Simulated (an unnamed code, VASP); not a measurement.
Given: the input of a run of the unnamed code on GeSe.

The input input.yaml:

```yaml
crystal:
  lattice:
    - [0.0, 2.845411231, 2.845411231]
    - [2.845411231, 0.0, 2.845411231]
    - [2.845411231, 2.845411231, 0.0]
  atoms:
    - { symbol: Se, position: [0.5, 0.5, 0.5] }
    - { symbol: Ge, position: [0.0, 0.0, 0.0] }
kpoints:
  mp_grid: { grid: [8, 8, 8] }
scf:
  occupations: { method: fermi_dirac, width: 0.05 }
hamiltonian:
  xc: pbe
  pseudopotentials: { kind: all_electron, lapw: { basis_error: 0.0005 } }
output:
  forces: true
  stress: true
  eigenvalues: true
```

Potentials or basis: all-electron LAPW, scalar-relativistic.

Launch:

```console
$ dft run input.yaml --threads 1 --pin off --max-ram 2560MiB --backend cpu --events-out ev --progress --plain --runs-dir out
```

**Question.** Translate it to VASP 6.6.1. Potentials there: VASP PAW PBE potentials, release 64 (Se, Ge_d).

**Answer.** As run (the cutoff follows the program's own potentials):

Contents of INCAR:

```
PREC = Accurate
ENCUT = 520
EDIFF = 1E-7
ISMEAR = -1
SIGMA = 0.05
LREAL = False
LASPH = True
NELM = 100
ALGO = Normal
ISIF = 2
LWAVE = False
LCHARG = False
GGA = PE
NBANDS = 17
```

Contents of KPOINTS:

```
regular mesh
0
Gamma
  8 8 8
```

Contents of POSCAR:

```
GeSe
1.0
    0.0000000000      2.8454112310      2.8454112310
    2.8454112310      0.0000000000      2.8454112310
    2.8454112310      2.8454112310      0.0000000000
Se Ge
1 1
Direct
    0.5000000000      0.5000000000      0.5000000000
    0.0000000000      0.0000000000      0.0000000000
```

Potentials or basis: VASP PAW PBE potentials, release 64 (Se, Ge_d).

Command:

```bash
$ cat potpaw_PBE.64/Se/POTCAR potpaw_PBE.64/Ge_d/POTCAR > POTCAR
$ mpirun -np 1 vasp_std > vasp.out
```

Both were run:

|  | VASP | unnamed code | unnamed code less VASP |
| --- | --- | --- | --- |
| gap on the k mesh at the Fermi level (eV) | 0.01 | 0.01 | -0.001 |
| least direct gap on the mesh (eV) | 0.01 | 0.01 | -0.001 |
| pressure (GPa) | -0.8 | -0.8 | -0.03 |

The unnamed code ran all-electron here, so the differences hold the error of VASP's frozen core and of both bases.

A k mesh can miss the band edges.

How long it took:

- unnamed code: 8.9 s of wall time on 1 thread of an Intel Xeon Platinum 8488C (Sapphire Rapids), started by `dft run input.yaml --threads 1 --pin off --max-ram 2560MiB --backend cpu --events-out ev --progress --plain --runs-dir out`.

Each run was timed once on a host shared with other jobs, which can slow it. A run may also have computed things that aren't shown. The unnamed code was a development build.
